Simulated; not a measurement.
# The polar optical mode of CsI at 4 GPa, worked through

The calculation used DFT LDA, scalar-relativistic, plane waves, PAW. Plane waves to 420 eV; Γ-centred k mesh 6×6×6; fixed occupations. No spin polarisation. Phonons by linear response, acoustic sum rule imposed.

The cell, relaxed at 4 GPa:
```
Cs I
1.0
     0.00000    3.50634    3.50634
     3.50634    0.00000    3.50634
     3.50634    3.50634    0.00000
Cs I
1 1
Cartesian
  0.0000 0.0000 0.0000
  3.5063 3.5063 3.5063
```

Spin–orbit coupling is left out, which matters for heavy elements.

Linear response gives ν_TO = 104.2 cm⁻¹, Born charges ±1.193 e (positive on Cs) and ε∞ = 3.471. The primitive cell holds 86.217 Å³, and the masses are 132.905 and 126.904 amu.

Question: Find ν_LO and the static dielectric constant.

Answer: The long-wave field adds a restoring force: ω_LO² − ω_TO² = Z*²e²/(ε_vac ε∞ μV). In these units ν_LO² − ν_TO² = 4.92064×10⁷ Z*²/(μ V ε∞) cm⁻², with μ = m₁m₂/(m₁ + m₂) = 64.918 amu: 3604 cm⁻². So ν_LO = √(104.2² + 3604) = 120.2 cm⁻¹, and the run gives 120.2. Lyddane–Sachs–Teller then gives ε0 = ε∞ (ν_LO/ν_TO)² = 4.62, against 4.62 in the run (it forms both from the same three quantities, so the match checks the arithmetic only). Between ν_TO and ν_LO the dielectric function is negative and an undamped crystal reflects fully: a reststrahlen band from 83.2 to 96.0 μm.

Question: What do the Clausius–Mossotti polarisability and the Szigeti charge come to?

Answer: With the Lorentz local field, α = (3V/4π)(ε∞ − 1)/(ε∞ + 2) = 9.30 Å³ for the pair, and e_S = 3Z*/(ε∞ + 2) = 0.65 e. The Born charge includes the electrons' response to the dipole's own local field, and e_S takes that enhancement out. The Lorentz field assumes point-like polarisable ions, a fair picture at this small ε∞.

Question: How strongly does a slow electron couple to the LO mode?

Answer: For one isotropic parabolic band, Fröhlich's constant is α_F = (1/ε∞ − 1/ε0) √(m* Ry/ħω_LO), with Ry = 13.606 eV, ħω_LO = 14.9 meV and m* in free-electron masses: α_F = 0.0719 × 30.21 × √m* = 2.17 √m*. The band mass isn't part of this run; for m* = 0.1, 0.3 and 1 it gives 0.69, 1.19, 2.17. In weak coupling the polaron lies α_F ħω_LO below the band edge (18 meV at m* = 0.3) with a mass m*(1 + α_F/6); past α_F of about 5 or 6 that expansion fails. A semilocal functional's ε∞ tends to be too large, which taken alone lowers α_F.

This rock-salt form isn't the usual stable structure of the compound at low pressure.

The LDA phonon run behind this took 52 s (wall time) on one thread (processor not recorded). The program was a development build.
